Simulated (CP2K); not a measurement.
# CrTe2 under changes of volume

One of the cells (26.710 Å³/atom); the others are scaled copies at fixed shape and fractional positions:

```
Te Cr
1.0
     3.86326    0.00000    0.00000
    -1.93163    3.34568    0.00000
     0.00000    0.00000    6.19955
Te Cr
2 1
Direct
  0.66667 0.33333 0.74788
  0.33333 0.66667 0.25212
  0.00000 0.00000 0.50000
```

The cell is a database's computed one.

```yaml
Program: CP2K 2026.2
Functional: PBEsol
Potentials_or_basis: POTENTIAL_UZH Te GTH-PBE-q6; GTH_POTENTIALS Cr GTH-PBE-q14; TZVP-MOLOPT-PBE-GTH, TZVP-MOLOPT-SR-GTH basis
Density_cutoff: 6803 eV
k_mesh: 8 × 8 × 5
Occupations: fermi-dirac, width 0.05 eV
Spin: collinear spin, ferromagnetic start
Starting_moments: "[0.0, 0.0, 3.0] μB"
```

```csv
volume (Å³/atom),energy over the lowest point (meV/atom),pressure (GPa),moment (μB per cell),largest force (eV/Å)
25.108,?,?,?,?
25.642,0.65,0.9,2.53,0.322
26.176,0.00,-0.5,2.53,0.156
26.710,3.64,-1.7,2.54,0.005
27.244,11.10,-2.8,2.55,0.134
27.779,21.96,-3.7,2.55,0.263
28.313,35.85,-4.6,2.55,0.381
```

Q: What does the run at 25.108 Å³/atom give?

A: Energy over the lowest point 5.79 meV/atom; pressure 2.4 GPa; moment 2.51 μB per cell; largest force 0.501 eV/Å.

Worked out: A Birch-Murnaghan fit of order 3 (a polynomial in V^(-2/3)) to the other rows has its minimum at 25.98 Å³/atom with B0 = V·E''(V) = 65 GPa and B' = 4.6 at fixed shape and positions, which overstates the stiffness. It gives 6.11 meV/atom at 25.108 Å³/atom, against the run's 5.79, and -dE/dV = 2.4 GPa, against 2.4. A straight line through the other rows of the moment, of slope 0.00909 μB per Å³/atom, extrapolates to 2.52 μB, against the run's 2.51.

Energies are extrapolated to zero smearing.

Caveats: with these potentials and basis sets, volumes of gold and of layered tellurides can stand 1.5 % and more from those of plane-wave programs; the potentials were made for another functional, which shifts forces and pressure; this functional lacks dispersion, which binds the layers, so the pressure and a relaxed spacing across them are unreliable; the basis of atomic orbitals isn't converged, which shifts pressures, moduli and gaps; a cell with one magnetic atom can't hold antiferromagnetic order, which such compounds often take.

Run times: 7 timed runs behind this (PBEsol single point; inputs of 3 atoms) took 56 s to 2.1 min of wall time each (median 79 s), on one thread of Arm Neoverse V1. Launch command: `OMP_NUM_THREADS=1 cp2k.psmp -i crte2_eos.inp -o crte2_eos.out`. The hosts were shared with other jobs.
